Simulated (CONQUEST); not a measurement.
Write the native input for CONQUEST 1.3 that does the following.

| Item | Value |
| --- | --- |
| Task | single point |
| Functional | LDA-GTH |
| Potentials or basis | PseudoDojo NC PBEsol, SZP, grid cutoff 100 Ha |
| k mesh | 5 × 5 × 5 |
| Occupations | fermi-dirac, width 0.05 eV |
| Spin | no spin polarisation |
| Solver | diagonalisation |
| SCF tolerance | 1e-06 |

LaAg:

```
La Ag
1.0
     3.76000    0.00000    0.00000
     0.00000    3.76000    0.00000
     0.00000    0.00000    3.76000
La Ag
1 1
Direct
  0.49741 0.46266 0.49019
  0.99507 0.02316 0.96079
```

The cell isn't the ideal one: atoms moved at random, drawn with an rms of 0.15 Å.

One way to write it, as run:

Conquest_input

```
IO.Title LaAg
IO.Coordinates coords.dat
IO.FractionalAtomicCoords T
IO.Iprint 2
IO.Iprint_init 1
General.NumberOfSpecies 2
General.PseudopotentialType hamann
General.FunctionalType 2
General.DifferentFunctional T
AtomMove.TypeOfRun static
AtomMove.FullStress T
Grid.GridCutoff 100
DM.SolutionMethod diagon
Diag.MPMesh T
Diag.GammaCentred T
Diag.MPMeshX 5
Diag.MPMeshY 5
Diag.MPMeshZ 5
Diag.kT 0.00183747
minE.SCTolerance 1e-6
SC.MaxIters 100
IO.AtomChargeOutput T
IO.DumpChargeDensity T
IO.DumpTotPot T
%block ChemicalSpeciesLabel
1 138.910 La
2 107.870 Ag
%endblock
```

coords.dat

```
    7.1053702286     0.0000000000     0.0000000000
    0.0000000000     7.1053702286     0.0000000000
    0.0000000000     0.0000000000     7.1053702286
2
  0.4974090000   0.4626580000   0.4901900000 1 T T T
  0.9950720000   0.0231570000   0.9607900000 2 T T T
```

Potentials or basis: PseudoDojo NC PBEsol, SZP, grid cutoff 100 Ha.

Launch:

```console
$ Conquest
```

It gave:

```
Pressure               : 0.3 GPa
Largest force          : 0.717 eV/Å
Band gap on the k mesh : none (metal or under the smearing width)
Mulliken charges       : La +0.42; Ag -0.42 e
```

Caveat: the potentials were made for another functional, which shifts forces and pressure; the atomic basis is small; Mulliken charges move with the basis; the basis of atomic orbitals isn't converged, which shifts pressures, moduli and gaps.

Wall time 27 s on 1 thread of Intel(R) Xeon(R) Platinum 8259CL CPU @ 2.50GHz (Skylake/Cascade Lake), with other jobs on the host, peak memory 0.3 GiB.
